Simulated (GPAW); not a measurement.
Runs of GPAW 26.7.0 on As. The structure is cubic, space group Pm-3m (No. 221). The conventional cell has a = 2.704 Å, b = 2.704 Å, c = 2.704 Å, α = 90.00°, β = 90.00°, γ = 90.00°. As (site symmetry m-3m) is surrounded by 6 As at 2.70 Å. This isn't the form of As at room conditions, which is rhombohedral.

```csv
task,level,potentials or basis,cell,k mesh,cutoff (eV),maxiter,optimizer,fmax,max steps,convergence,gap on the mesh (eV),pressure (GPa),relaxed volume (Å³/atom)
relaxation of cell and atoms,PBEsol+D4,"PAW data sets generated in the run's folder for this functional, pw",relaxed,10 × 10 × 10,600,150,BFGS,0.02 eV/Å,60,density=1e-05 forces=0.0001,none,0.1,18.96
relaxation of cell and atoms,PBEsol+D3(BJ)+ATM,"PAW data sets generated in the run's folder for this functional, pw",relaxed,10 × 10 × 10,600,150,BFGS,0.02 eV/Å,60,density=1e-05 forces=0.0001,none,0.2,18.79
relaxation of cell and atoms,PBEsol+D3(BJ),"PAW data sets generated in the run's folder for this functional, pw",relaxed,10 × 10 × 10,600,150,BFGS,0.02 eV/Å,60,density=1e-05 forces=0.0001,none,0.0,18.73
relaxation of cell and atoms,PBEsol+D3,"PAW data sets generated in the run's folder for this functional, pw",relaxed,10 × 10 × 10,600,150,BFGS,0.02 eV/Å,60,density=1e-05 forces=0.0001,none,0.1,19.16
single point,r2SCAN,"GPAW PAW data sets (gpaw-data 1.2.1), pw",as given,8 × 8 × 8,450,120,-,-,-,default,none,(b),-
relaxation of cell and atoms,PBEsol,"PAW data sets generated in the run's folder for this functional, pw",relaxed,10 × 10 × 10,600,150,BFGS,0.02 eV/Å,60,density=1e-05 forces=0.0001,none,0.0,(a)
```

Alike in all rows: no spin polarisation; smearing fermi-dirac 0.05 eV.

Q: Fill in the values left out.

A: (a) 19.43; (b) 1.3.

Caveats: the real-space grid changes only in steps as the cell moves (some runs); pairwise dispersion overbinds metals, which lowers pressure and volume (some runs); the cutoff is short for stress and forces, so pressures can be off by a GPa or more (some runs); the PAW data sets were made with another functional, which shifts forces and pressure a little (some runs).

A k mesh can miss the band edges, and the runs leave out spin-orbit coupling on As.

A gap of «none» marks a metal or a gap under the smearing width.

Runs at the PBE level aren't shown here.

Cost: 6 timed runs behind this took 11 to 15 s of wall time each (median 12 s), on one thread of Arm Neoverse V2 or Intel Xeon Platinum 8259CL (Skylake/Cascade Lake). For example: r2SCAN single point, 11 s; PBEsol cell relaxation, 11 s; PBEsol+D3 cell relaxation, 11 s; PBEsol+D4 cell relaxation, 13 s; PBEsol+D3(BJ) cell relaxation, 15 s. Each time covers all that its run computed. The hosts were shared with other jobs, which can slow a run.
